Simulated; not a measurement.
Here is a calculation.

The input input:

```
crystal:
  lattice:
    - [3.3992882054, 0.0, 0.0]
    - [-1.6996441027, 2.9438699407, 0.0]
    - [0.0, 0.0, 5.551613]
  atoms:
    - { symbol: In, position: [0.0, 0.0, 0.998402] }
    - { symbol: Ga, position: [0.6666666667, 0.3333333333, 0.495356] }
    - { symbol: "N", position: [0.0, 0.0, 0.602224] }
    - { symbol: "N", position: [0.6666666667, 0.3333333333, 0.145617] }
hamiltonian:
  xc: hse06
  pseudopotentials: { kind: paw }
kpoints:
  mp_grid: { grid: [6, 6, 4] }
scf:
  occupations: { method: fermi_dirac, width: 0.05 }
output:
  forces: true
  stress: true
  eigenvalues: true
relax:
  f_tol: 0.01
  max_steps: 40
  cell: { stress_tol: 0.05 }
```

Q: Predict the space group after relaxing (to 0.05 Å).

A: P3m1 (No. 156).

Q: Estimate the band gap on the k mesh.

A: 1.46 eV, direct.

Final structure:
```cif
data_structure
_symmetry_space_group_name_H-M 'P 1'
_symmetry_Int_Tables_number 1
_cell_length_a 3.3575
_cell_length_b 3.3575
_cell_length_c 5.4844
_cell_angle_alpha 90.000
_cell_angle_beta 90.000
_cell_angle_gamma 120.000
_cell_volume 53.54
loop_
_atom_site_label
_atom_site_type_symbol
_atom_site_fract_x
_atom_site_fract_y
_atom_site_fract_z
_atom_site_occupancy
In1 In 0.00000 0.00000 0.99832 1
Ga1 Ga 0.66667 0.33333 0.49565 1
N1 N 0.00000 0.00000 0.60300 1
N2 N 0.66667 0.33333 0.14463 1
```

Caveat: the plane-wave basis is chosen anew once the cell has moved, so the energies of steps on either side of that aren't comparable; spin-orbit coupling is left out, which moves the levels of the heavy elements.

The HSE06 cell relaxation behind this (4 atoms in its input) took 2.9 min (wall time) on one NVIDIA H100 GPU, with 2 threads of AMD EPYC 7R13 (Zen 3). The host was shared, so the time is rough. The program was a development build.
